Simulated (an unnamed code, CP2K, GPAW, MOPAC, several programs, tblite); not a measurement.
# CsCdF3 from cheap methods to r2SCAN, part 2 of 2

CsCdF3 is computed with 10 methods, up to r2SCAN.

Several programs; a static lattice, no spin polarisation.

## 6. coarse PBE (low cutoff and mesh, the unnamed code)

Contents of input.yaml:

```yaml
crystal:
  lattice:
    - [4.4763635429, 0.0, 0.0]
    - [0.0, 4.4763635429, 0.0]
    - [0.0, 0.0, 4.4763635429]
  atoms:
    - { symbol: Cs, position: [0.0, 0.0, 0.0] }
    - { symbol: Cd, position: [0.5, 0.5, 0.5] }
    - { symbol: F, position: [0.0, 0.5, 0.5] }
    - { symbol: F, position: [0.5, 0.0, 0.5] }
    - { symbol: F, position: [0.5, 0.5, 0.0] }
kpoints:
  mp_grid: { grid: [2, 2, 2] }
  band_path:
    path: [[0.0, 0.0, 0.0], [0.0, 0.5, 0.0], [0.5, 0.5, 0.0], [0.5, 0.5, 0.5]]
    npoints: 1
hamiltonian:
  xc: pbe
scf:
  occupations: { method: fermi_dirac, width: 0.02 }
  n_extra_bands: 5
output:
  forces: true
  stress: true
  eigenvalues: true
basis:
  ecutwfc: 260
```

Started as:

```console
$ dft run input.yaml --threads 2 --pin off --max-ram 3686MiB --backend cpu --events-out ev --progress --plain --runs-dir out
```

Standard output, shortened:

```text
Warning: basis.ecutwfc = 260 eV is below the records' recommended 420 eV, and the density's cutoff is lower with it unless basis.ecutrho_ratio is high enough to keep the records' density cutoff: compare with a run at a higher cutoff
Warning: RAYON_NUM_THREADS=2 ignored (pool sized by the plan → 2); use --threads N
scf.n_extra_bands = 5 over 25 filled bands (N_el = 50.0): the run solves 30 bands
[...]
Pseudopotentials: kind: paw
Pseudopotential: Cs, paw, valence charge 9, recommended cutoff 420 eV (normal), Cs.paw
Pseudopotential: Cd, paw, valence charge 20, recommended cutoff 420 eV (normal), Cd.paw
Pseudopotential: F, paw, valence charge 7, recommended cutoff 420 eV (normal), F.paw
Functional definition: PBE
[...]
Crystal: 5 atoms, lattice volume = 89.697 Å³
Basis set: ecut = 260 eV, 847 PW (Γ), exchange–correlation on 48×48×48 points (8 copies of the dense FFT grid, shifted against one another)
Bands: 30, of which v1, the nominal top of the filled ones, is band 25 counted from 1 (24 counted from 0)
Symmetry: 48 space group operations
Space group: Pm-3m (ITA 221), of the structure as read, at distance tolerance 4.5e-5 Å
k-points: 4 of 8
[...]
SCF iter   1: F=—  HF=-16347.068824 eV  |F-HF|=—  |Δ(HF+E_count)|=         —  Δρ=5.64e-2  dr2=7.92e-1  ethr=1.77e-3  ⟨swp⟩=7.5  Hψ=504  notcnv=0
[...]
SCF iter   7: F=-16346.837813 eV  HF=-16346.837813 eV  |F-HF|=2.22e-8  |Δ(HF+E_count)|=   1.02e-7  Δρ=7.21e-6  dr2=2.45e-8  ethr=2.00e-10  ⟨swp⟩=7.5  Hψ=534  notcnv=0
[...]
NSCF: frozen V_eff on 4 k-points
SCF converged after 7 iterations
Free energy (F): -16346.837813 eV
[...]
E sigma→0 (E₀):  -16346.837813 eV
Fermi energy:    6.564667 eV
[...]
--- Forces (eV/Å), atoms counted from 1 ---
  atom   1  Cs     0.00000000     0.00000000     0.00000000
  atom   2  Cd    -0.00000000     0.00000000     0.00000000
  atom   3  F     -0.00000000     0.00000000    -0.00000000
  atom   4  F     -0.00000000    -0.00000000     0.00000000
  atom   5  F     -0.00000000     0.00000000    -0.00000000
[...]
--- Stress (GPa, compression-positive) ---
        3.509923      -0.000000       0.000000
        0.000000       3.509923       0.000000
        0.000000       0.000000       3.509923
  P = ⅓ Tr σ = 3.5099 GPa (35.099 kbar)
--- Band table (eV) ---
[...]
```

It took 0.64 s on 2 threads of Arm Neoverse V1, shared host; peak memory 0.28 GiB.

Gap 3.43 eV; pressure 3.5 GPa.

Further single points at scaled volumes (the reference cell, shape and fractional coordinates held; logs not shown):

```csv
volume (Å³/atom),"energy (meV/atom, from the lowest)"
16.50,25.1
17.22,0.0
17.94,19.1
18.66,20.5
19.37,200.1
20.09,31.5
```

No fit is made from these points.

## 7. PBE (plane waves, the unnamed code)

Edit input.yaml of step 6 so:

```diff
@@ -12,3 +12,3 @@
 kpoints:
-  mp_grid: { grid: [2, 2, 2] }
+  mp_grid: { grid: [6, 6, 6] }
   band_path:
@@ -19,3 +19,3 @@
 scf:
-  occupations: { method: fermi_dirac, width: 0.02 }
+  occupations: { method: fixed }
   n_extra_bands: 5
@@ -25,3 +25 @@
   eigenvalues: true
-basis:
-  ecutwfc: 260
```

Started as:

```console
$ dft run input.yaml --threads 2 --pin off --max-ram 3686MiB --backend cpu --events-out ev --progress --plain --runs-dir out
```

Standard output:

```text
Warning: RAYON_NUM_THREADS=2 ignored (pool sized by the plan → 2); use --threads N
scf.n_extra_bands = 5 over 25 filled bands (N_el = 50.0): the run solves 30 bands
Engine: dft, aarch64-unknown-linux-gnu
[... 5 set-up lines as earlier in the session ...]
  parameter kappa = 0.804
  parameter beta = 0.06672455060314922
  exchange = pbe_x(kappa = kappa, mu = beta*pi^2/3)
  correlation = pbe_c(beta = beta)
Crystal: 5 atoms, lattice volume = 89.697 Å³
Basis set: ecut = 420 eV, 1743 PW (Γ), exchange–correlation on 60×60×60 points (8 copies of the dense FFT grid, shifted against one another)
Bands: 30, of which v1, the nominal top of the filled ones, is band 25 counted from 1 (24 counted from 0)
[... 2 set-up lines as earlier in the session ...]
k-points: 20 of 216
Non-local potential: Cs, projectors of the file, l = 0: 3, l = 1: 2, l = 2: 2, l = 3: 2
Non-local potential: Cd, projectors of the file, l = 0: 3, l = 1: 2, l = 2: 2, l = 3: 1
Non-local potential: F, projectors of the file, l = 0: 2, l = 1: 2, l = 2: 1
PAW form: soft (Blöchl's): semilocal exchange-correlation on the pseudo side does not see the compensation charge
PAW one-centre angular grid: Cs, 194 points (default); XC on 64 Gauss nodes
PAW one-centre angular grid: Cd, 590 points (default); XC on 64 Gauss nodes
PAW one-centre angular grid: F, 110 points (default); XC on 64 Gauss nodes
Initial density: superposition of atomic densities (neutral atoms: chi_scale 0, normalization atom), corrected by the library's trained network
Initial wavefunctions: pseudopotential atomic-orbital guess
Functional: x = pbe(κ = 0.804, μ = 0.2195149727645171), c = pbe(β = 0.06672455060314922)
SCF iter   1: F=—  HF=-16354.177080 eV  |F-HF|=—  |Δ(HF+E_count)|=         —  Δρ=6.60e-4  dr2=2.07e-4  ethr=1.77e-3  ⟨swp⟩=4.6  Hψ=2108  notcnv=0  defer=45
preconditioner: auto → Resta (q_TF=auto, 2.475 Å⁻¹)  ε∞=3.9  [insulator: Δε(μ)=3.387 eV  Ē_g=14.928 eV  n_scr=26 (ndim 8)  ℏωp=25.4 eV  f_vac=0.048  ε∞_Penn≈3.9]
SCF iter   2: F=—  HF=-16354.178812 eV  |F-HF|=—  |Δ(HF+E_count)|=   1.73e-3  Δρ=4.01e-4  dr2=1.20e-4  ethr=4.15e-7  ⟨swp⟩=2.8  Hψ=1363  notcnv=0  defer=54
SCF iter   3: F=—  HF=-16354.178876 eV  |F-HF|=—  |Δ(HF+E_count)|=   6.34e-5  Δρ=1.75e-4  dr2=2.31e-5  ethr=2.40e-7  ⟨swp⟩=2.0  Hψ=776  notcnv=0  defer=45
SCF iter   4: F=—  HF=-16354.178558 eV  |F-HF|=—  |Δ(HF+E_count)|=   3.17e-4  Δρ=8.86e-5  dr2=7.16e-6  ethr=4.62e-8  ⟨swp⟩=2.0  Hψ=1014  notcnv=0  defer=41
SCF iter   5: F=—  HF=-16354.178566 eV  |F-HF|=—  |Δ(HF+E_count)|=   7.43e-6  Δρ=5.13e-5  dr2=1.82e-6  ethr=1.43e-8  ⟨swp⟩=2.0  Hψ=875  notcnv=0  defer=54
SCF iter   6: F=—  HF=-16354.178566 eV  |F-HF|=—  |Δ(HF+E_count)|=   3.87e-8  Δρ=1.72e-5  dr2=2.37e-7  ethr=3.65e-9  ⟨swp⟩=2.2  Hψ=905  notcnv=0  defer=56
SCF iter   7: F=-16354.178566 eV  HF=-16354.178566 eV  |F-HF|=1.25e-8  |Δ(HF+E_count)|=   3.46e-8  Δρ=5.14e-6  dr2=1.70e-8  ethr=2.00e-10  ⟨swp⟩=9.7  Hψ=2841  notcnv=0
SCF 1 converged in 7 iterations: F = -16354.178566 eV  dr2 = 1.70e-8
NSCF: frozen V_eff on 4 k-points
SCF converged after 7 iterations
Free energy (F): -16354.178566 eV
Harris-Foulkes:  -16354.178566 eV  (|F-HF|=1.25e-8)
Internal energy: -16354.178566 eV  (E = F + TS)
E sigma→0 (E₀):  -16354.178566 eV
Fermi energy:    4.937270 eV
--- Per-component energies (eV) ---
  E_band       = -582.749555
  E_kinetic    = 1268.811260
  E_local      = -6231.152787  (includes V_loc(G=0)·N_el)
  E_nonlocal   = 287.512301
  E_hartree    = 2755.945809
  E_xc         = -591.213909
  E_vxc        = -655.838891  (∫ρ·V_xc dr)
  E_paw        = -9754.615646  (= ΣΔE_a)
  E_vpaw       = -763.973580  (= ΣTr[D̂ρ^β])
  E_aug_tail   = 0.006186  (compensation charges beyond the density's cutoff)
  E_ewald      = -4089.471779
  E_smearing   = -0.000000  (= −TS)
  E_closure    = 0.000000  (closes the sum)
  Σ components = -16354.178566   (vs F -16354.178566, Δ=0.00e0)
--- Forces (eV/Å), atoms counted from 1 ---
  atom   1  Cs    -0.00000000     0.00000000     0.00000000
  atom   2  Cd     0.00000000    -0.00000000     0.00000000
  atom   3  F      0.00000000    -0.00000000    -0.00000000
  atom   4  F     -0.00000000    -0.00000000     0.00000000
  atom   5  F      0.00000000     0.00000000     0.00000000
  max |Σ_I F_I| component: 5.27e-29 eV/Å
--- Stress (GPa, compression-positive) ---
        3.105501       0.000000       0.000000
        0.000000       3.105501       0.000000
        0.000000       0.000000       3.105501
  P = ⅓ Tr σ = 3.1055 GPa (31.055 kbar)
--- Band table (eV; the first three rows and the last of 20) ---
[... 4 lines left out ...]
```

Wall time 2.2 s (2 threads of Arm Neoverse V1, shared host); peak memory 0.36 GiB.

Gap 3.39 eV; pressure 3.1 GPa.

An earlier relaxation at this level, not shown, gives 18.88 Å³ an atom.

Further single points at scaled volumes (its own cell, shape and fractional coordinates held; logs not shown):

```csv
volume (Å³/atom),"energy (meV/atom, from the lowest)"
17.75,12.9
18.31,3.1
18.88,0.0
19.44,2.6
20.01,9.8
```

A third-order Birch-Murnaghan fit gives V₀ = 18.89 Å³ an atom and B₀ = 53 GPa, with shape and fractional coordinates held.

## 8. r2SCAN (plane waves, the unnamed code)

Edit input.yaml of step 7 so:

```diff
@@ -17,3 +17,3 @@
 hamiltonian:
-  xc: pbe
+  xc: r2scan
 scf:
```

Started as:

```console
$ dft run input.yaml --threads 2 --pin off --max-ram 3686MiB --backend cpu --events-out ev --progress --plain --runs-dir out
```

Standard output, shortened:

```text
Warning: RAYON_NUM_THREADS=2 ignored (pool sized by the plan → 2); use --threads N
scf.n_extra_bands = 5 over 25 filled bands (N_el = 50.0): the run solves 30 bands
[...]
[... 1 set-up line as earlier in the session ...]
Pseudopotential: Cs, paw, valence charge 9, recommended cutoff 500 eV (meta_gga), Cs.paw
Pseudopotential: Cd, paw, valence charge 20, recommended cutoff 500 eV (meta_gga), Cd.paw
Pseudopotential: F, paw, valence charge 7, recommended cutoff 500 eV (meta_gga), F.paw
Functional definition: r2SCAN
[...]
Crystal: 5 atoms, lattice volume = 89.697 Å³
Basis set: ecut = 500 eV, 2301 PW (Γ), exchange–correlation on 144×144×144 points (64 copies of the dense FFT grid, shifted against one another)
Bands: 30, of which v1, the nominal top of the filled ones, is band 25 counted from 1 (24 counted from 0)
[... 2 set-up lines as earlier in the session ...]
[...]
SCF iter   6: F=-16388.319714 eV  HF=-16388.319714 eV  |F-HF|=5.99e-8  |Δ(HF+E_count)|=   9.12e-7  Δρ=1.21e-5  dr2=8.36e-8  dr2_τ=1.12e-8  ethr=2.00e-10  ⟨swp⟩=9.2  Hψ=3340  notcnv=0
[...]
NSCF: frozen V_eff on 4 k-points
SCF converged after 6 iterations
Free energy (F): -16388.319714 eV
[...]
E sigma→0 (E₀):  -16388.319714 eV
Fermi energy:    4.458343 eV
[...]
--- Forces (eV/Å), atoms counted from 1 ---
  atom   1  Cs    -0.00000000     0.00000000     0.00000000
  atom   2  Cd     0.00000000     0.00000000     0.00000000
  atom   3  F      0.00000000     0.00000000     0.00000000
  atom   4  F      0.00000000    -0.00000000    -0.00000000
  atom   5  F      0.00000000    -0.00000000    -0.00000000
[...]
--- Stress (GPa, compression-positive) ---
       -0.001417       0.000000       0.000000
        0.000000      -0.001417      -0.000000
       -0.000000      -0.000000      -0.001417
  P = ⅓ Tr σ = -0.0014 GPa (-0.014 kbar)
--- Band table (eV; the first three rows and the last of 20) ---
[...]
```

It took 5.7 s on 2 threads of Arm Neoverse V1, shared host; peak memory 0.59 GiB.

Gap 4.15 eV; pressure 0.0 GPa.

An earlier relaxation at this level, not shown, gives 17.94 Å³ an atom.

Further single points at scaled volumes (its own cell, shape and fractional coordinates held; logs not shown):

```csv
volume (Å³/atom),"energy (meV/atom, from the lowest)"
16.86,14.8
17.40,3.5
17.94,0.0
18.48,3.1
19.02,11.7
```

A third-order Birch-Murnaghan fit gives V₀ = 17.94 Å³ an atom and B₀ = 65 GPa, with shape and fractional coordinates held.

## 9. The ladder

Run the same way but not shown above: PM7, GFN1-xTB (tblite), GLLB-SC.

Gap and time are those of the single point on the reference cell; the volume comes from each method's relaxation, or else from its energy curve; the modulus is at fixed shape. Times are rough (shared host). GLLB-SC's gap includes its derivative discontinuity.

```csv
method,kind,gap (eV),volume (Å³/atom),B₀ (GPa),atoms computed,CPU time
PM6,semi-empirical,3.33,–,–,40,–
PM7,semi-empirical,5.18,19.29,126,40,–
GFN1-xTB (tblite),tight binding,–,–,–,40,–
GFN2-xTB (tblite),tight binding,1.03,–,–,40,–
PBE/DZVP,small basis,3.33,19.09,51,5,–
PBE/SZV,small basis,2.45,20.08,48,5,–
coarse PBE,low cutoff and mesh,3.43,–,–,5,1.1 s
GLLB-SC,model potential,6.33,–,–,5,–
PBE,plane waves,3.39,18.88,53,5,4.1 s
r2SCAN,plane waves,4.15,17.94,65,5,11 s
```

## 10. Results

What follows sums up all 2 parts.

```
                                               quantity                                                value
                                                 r2SCAN                gap 4.15 eV, 17.94 Å³/atom, B₀ 65 GPa
         gap: nearest and farthest of the other methods  coarse PBE (-0.72 eV), GFN2-xTB (tblite) (-3.11 eV)
      volume: nearest and farthest of the other methods                 PBE/DZVP (+6.4 %), PBE/SZV (+11.9 %)
bulk modulus: nearest and farthest of the other methods                        PBE/DZVP (-21 %), PM7 (+93 %)
```

**Reading.** For the gap, of the 7 methods compared (full PBE left aside), coarse PBE comes nearest to r2SCAN and GFN2-xTB (tblite) is farthest. Among the 3 methods compared for the volume (full PBE left aside), PBE/DZVP is nearest to r2SCAN and PBE/SZV farthest. Among the 3 methods compared for the bulk modulus (full PBE left aside), PBE/DZVP is nearest to r2SCAN and PM7 farthest. A minimal basis or a coarse cutoff and mesh shifts results by its own error, so closeness to r2SCAN can be chance. Cluster runs see only the k-points that fold onto the zone centre, so their gaps can miss the band edges. GLLB-SC is compared with its derivative discontinuity added. GFN1-xTB (tblite) ended in an unphysical state and is left out of the comparison. No volume is given for PM6, GFN2-xTB (tblite), coarse PBE, which can hide a larger miss. r2SCAN is a yardstick, not the truth: it usually gives gaps below the measured ones. Spin-orbit coupling is left out throughout.
